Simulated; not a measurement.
Wanted: the native input for a run.

```
Task                : relaxation of the atoms
Functional          : PBE
Potentials or basis : all-electron LAPW, scalar-relativistic
Basis error allowed : 0.001 eV/atom
k mesh              : 10 × 10 × 10
Occupations         : fermi-dirac, width 0.05 eV
Spin                : no spin polarisation
```

InPt:

```
CELL_PARAMETERS angstrom
1.58244 0.91362 4.50178
-1.58244 0.91362 4.50178
0.00000 -1.82725 4.50178
ATOMIC_POSITIONS crystal
Pt 0.00000 0.00000 0.00000
In 0.50000 0.50000 0.50000
```

The cell comes from a database or a generator and needn't be the stable form of this composition.

The cell isn't the ideal one: strain = 0.04.

One way to write it, as run:

input.yaml

```yaml
crystal:
  lattice:
    - [1.5824430615, 0.9136239275, 4.5017798296]
    - [-1.5824430615, 0.9136239275, 4.5017798296]
    - [0.0, -1.8272478551, 4.5017798296]
  atoms:
    - { symbol: Pt, position: [0.0, 0.0, 0.0] }
    - { symbol: In, position: [0.5, 0.5, 0.5] }
kpoints:
  mp_grid: { grid: [10, 10, 10] }
scf:
  occupations: { method: fermi_dirac, width: 0.05 }
hamiltonian:
  xc: pbe
  pseudopotentials: { kind: all_electron, lapw: { basis_error: 0.001 } }
output:
  forces: true
  stress: true
relax:
  f_tol: 0.005
  max_steps: 60
```

Potentials or basis: all-electron LAPW, scalar-relativistic.

Command:

```console
$ dft run input.yaml --threads 1 --pin off --max-ram 3072MiB --backend cpu --events-out ev --progress --plain --runs-dir out
```

It gave:

| Property | Result |
| --- | --- |
| Pressure after relaxing | -5.7 GPa |

Caveat: the relaxation stopped at its first step, so nothing moved.

It took 49 s on 1 thread of Arm Neoverse V1, on a shared host, peak memory 0.58 GiB.
